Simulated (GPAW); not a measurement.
The system is TlSe.

```
CELL_PARAMETERS angstrom
3.75265 0.00000 0.00000
0.00000 3.75265 0.00000
0.00000 0.00000 3.75265
ATOMIC_POSITIONS crystal
Tl 0.50000 0.50000 0.50000
Se 0.00000 0.00000 0.00000
```

The cell comes from a database or a generator and needn't be the stable form of this composition.

Base run:

```yaml
Program: GPAW 26.7.0
Functional: PBE
Potentials_or_basis: GPAW PAW data sets (gpaw-data 1.2.1)
Cutoff: 600 eV
Basis: pw
k_mesh: 7 × 7 × 7
Occupations: gaussian, width 0.05 eV
Spin: no spin polarisation
```

Its results: band gap on the k mesh none (metal or under the smearing width); pressure -0.4 GPa.

The run is repeated on the same cell with these changes: functional from PBE to PBEsol; potentials or basis from GPAW PAW data sets (gpaw-data 1.2.1) to PAW data sets generated in the run's folder for this functional. What comes out?

Band gap on the k mesh none (metal or under the smearing width); pressure -3.7 GPa.

Wall time of the runs with 2 atoms in the input: PBE single point, 11 s; PBEsol single point, 14 s. They ran on one thread of Arm Neoverse V2. This isn't a like-for-like benchmark. The hosts were shared with other jobs, which can slow a run.
